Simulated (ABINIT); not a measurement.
**ZrSe2 in ABINIT: convergence with pawecutdg**

The system is ZrSe2.

```
CELL_PARAMETERS angstrom
3.79800 0.00000 0.00000
-1.89900 3.28916 0.00000
0.00000 0.00000 6.19200
ATOMIC_POSITIONS crystal
Zr 0.00943 0.99966 0.99984
Se 0.66955 0.32722 0.74845
Se 0.33833 0.67539 0.25180
```

The cell isn't the ideal one: atoms moved at random, drawn with an rms of 0.05 Å.

```yaml
Program: ABINIT 10.8.3 (patched build)
Task: single point
Functional: PBE
Potentials_or_basis: JTH PAW PBE v2.0
Cutoff: 463 eV
k_mesh: 7 × 7 × 4
Occupations: fermi-dirac, width 0.05 eV
Spin: no spin polarisation
```

These are the settings of the first run; the series varies pawecutdg, with any setting tied to it.

Hardware: 1 thread of Arm Neoverse V2, on a shared host.

Task: The values tried are 17 Ha, 20.4, 25.5, 30.6, 37.4, 45.9, 56.1, loosest first. From which on does the energy stay within 1 meV/atom of the tightest run that finished?

Result: From 30.6 on.

```csv
pawecutdg,"energy less the tightest run, at zero smearing (meV/atom)",pressure (GPa),largest force (eV/Å),SCF cycles,CPU time (s),peak memory (GiB)
17 Ha,-9.19,1.86,0.255,12,76,0.18
20.4,0.33,1.41,0.253,12,76,0.18
25.5,-2.11,1.62,0.252,13,82,0.19
30.6,-0.19,1.42,0.252,13,82,0.19
37.4,0.11,1.51,0.252,13,82,0.2
45.9,-0.20,1.50,0.253,13,82,0.21
56.1,0.00,1.47,0.253,13,82,0.22
```

Against the tightest run, the pressure stays within 0.1 GPa from 30.6 on; the largest force stays within 0.005 eV/Å from 17 Ha on. The tightest run that finished is the yardstick and may itself not be fully converged.
